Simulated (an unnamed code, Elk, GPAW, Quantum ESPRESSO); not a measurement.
**Equation of state of TiPd under PBEsol**

```yaml
crystal:
  lattice:
    - [3.18000, 0.00000, 0.00000]
    - [0.00000, 3.18000, 0.00000]
    - [0.00000, 0.00000, 3.18000]
  atoms:
    - { symbol: Pd, position: [0.00000, 0.00000, 0.00000] }
    - { symbol: Ti, position: [0.50000, 0.50000, 0.50000] }
```

The cell was scaled at fixed shape and fractions and run with GPAW, PAW data sets generated for this functional, cutoff 600 eV; PBEsol, k mesh 8 × 8 × 8 on the cell of 2 atoms, fermi-dirac occupations of 0.05 eV, no spin polarisation, no spin-orbit coupling. Energies are those that the program minimises, any entropy of the smearing included. For a metal such a mesh isn't converged to the digits shown.

```csv
V (Å³/atom),energy over the lowest row (meV/atom)
15.1140,3.66
15.4356,0.00
15.7571,3.35
16.0787,13.11
16.4003,?
16.7219,48.91
17.0434,73.75
```

Fit the third-order Birch-Murnaghan form, give V0, B0 and B′, and predict the energy left open.

With y = (V0/V)^(2/3), E = E0 + (9 V0 B0/16) [(y - 1)³ B′ + (y - 1)² (6 - 4y)]. Least squares through the rows shown give V0 = 15.4360 Å³/atom, E0 = -0.03 meV, B0 = 169.8 GPa (1 eV/Å³ = 160.218 GPa) and B′ = 4.58, with a largest miss of 0.03 meV. At V = 16.4003 the form with these constants gives 28.49 meV; the run gave 28.57 meV an atom. Other set-ups at this level, from all their volumes (Å³/atom, GPa): Elk, all-electron APW+lo, large basis: V0 15.378, B0 170.5; the unnamed code, all-electron LAPW, scalar-relativistic: V0 15.377, B0 170.6; Quantum ESPRESSO, GBRV 1.5 PBEsol: V0 15.389, B0 170.9.

Wall times with 2 atoms in the input: PBEsol equation of state in the unnamed code, 2.4 min on one thread. The hosts were shared, and the unnamed code was a development build. Quantum ESPRESSO was version 7.5.
